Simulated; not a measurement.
**Smearing, entropy and the zero-width energy in TaO2**

These are results of DFT r2SCAN, scalar-relativistic, plane waves, PAW, not measurements.

```
CELL_PARAMETERS angstrom
5.00715 0.00000 0.00000
0.00000 5.00715 0.00000
0.00000 0.00000 2.87610
ATOMIC_POSITIONS crystal
Ta 0.00000 0.00000 0.50000
Ta 0.50000 0.50000 0.00000
O 0.71472 0.28528 0.50000
O 0.28528 0.71472 0.50000
O 0.21472 0.21472 0.00000
O 0.78528 0.78528 0.00000
```

| Property | Result |
| --- | --- |
| plane-wave cutoff | 500 eV |
| Γ-centred k-mesh | 8×8×12 |
| spin treatment | unpolarised |

The same metal under several smearings of width σ, on one mesh. F is the free energy, TS the smearing's entropy term for the cell of 6 atoms, and E = F + TS. Gaussian occupations are ½ erfc[(ε − μ)/σ], and N counts both spins. Spin–orbit coupling is left out, which shifts the bands of heavy elements.

| rule | σ (eV) | F − F(narrowest) (meV/atom) | TS (meV/cell) |
| --- | --- | --- | --- |
| Fermi–Dirac | 0.02 | 0.000 | 2.194 |
| Fermi–Dirac | 0.1 | -4.903 | 63.724 |
| Fermi–Dirac | 0.2 | -20.840 | 251.978 |
| Fermi–Dirac | 0.3 | -46.516 | 543.982 |
| Gaussian | 0.1 | -0.512 | 8.551 |

Q: For a density of states N (both spins) that is flat over the smeared range, TS = Nσ²/2 (Gaussian) and (π²/3)Nσ² (Fermi–Dirac). What N does each run give?

A:
```csv
rule,σ (eV),N (states/eV a cell)
Fermi–Dirac,0.02,1.67
Fermi–Dirac,0.1,1.94
Fermi–Dirac,0.2,1.91
Fermi–Dirac,0.3,1.84
Gaussian,0.1,1.71
```

Equal entropy needs σ_Gauss = π√(2/3) σ_FD = 2.57 σ_FD, so a Fermi–Dirac width acts like a Gaussian one 2.57 times as large. At moderate widths N lies between 1.67 and 1.94. The drift shows structure in the density of states within the smeared window (a rise with width points to a dip at the Fermi level, a fall to a peak or a steep flank), or a mesh too coarse for the narrower widths. At the narrowest widths only the few mesh levels within σ of μ count, so N can scatter there.

Q: To second order F = E0 − TS/2 and E = E0 + TS/2. How well does E0 = (E + F)/2 undo the smearing?

A:
| rule | σ (eV) | F − E0(narrowest) (meV/atom) | (E + F)/2 − E0(narrowest) (meV/atom) |
| --- | --- | --- | --- |
| Fermi–Dirac | 0.02 | -0.18 | 0.00 |
| Fermi–Dirac | 0.1 | -5.09 | 0.22 |
| Fermi–Dirac | 0.2 | -21.02 | -0.02 |
| Fermi–Dirac | 0.3 | -46.70 | -1.37 |
| Gaussian | 0.1 | -0.69 | 0.02 |

At Fermi–Dirac 0.1 eV the free energy is off by -5.09 meV/atom and the mean by 0.22. What remains is of order σ⁴ plus the mesh error of the narrowest run, which is no exact reference. Forces and stress are derivatives of F, not of E0, so they keep the σ² error.

The entropy grows nearly quadratically with width, as expected for a metal whose density of states varies only modestly around the Fermi level. Ordered by effective width, the Gaussian run falls between the two narrowest Fermi–Dirac runs, so its lower N need not reflect a difference between the rules. N rises from 1.67 to 1.94 and then eases to 1.84; if real, this suggests a shallow dip at the Fermi level between higher shoulders, with the widest smearing reaching beyond them.

The carriers are those expected of Ta(IV) with a d¹ configuration: a partly filled t2g-derived band, broadened by the extended 5d orbitals through mixing with O 2p and direct Ta–Ta overlap along the chains. The cell holds one Ta per chain repeat, which rules out the metal–metal pairing that opens a gap in the group neighbour NbO2. The metallic state therefore belongs to the undistorted rutile structure, and these energies don't show whether it would survive dimerisation.

Cost: 5 timed runs behind this (r2SCAN single point; inputs of 6 atoms) needed 47 to 69 s of wall time each (median 54 s), on one thread of Intel Xeon at 2.5 GHz (Skylake/Cascade Lake). Launch command: `dft run input.yaml --threads 1 --pin off --max-ram 2560MiB --backend cpu --events-out ev --progress --plain --runs-dir out`. The hosts were shared with other jobs. The program was a development build.
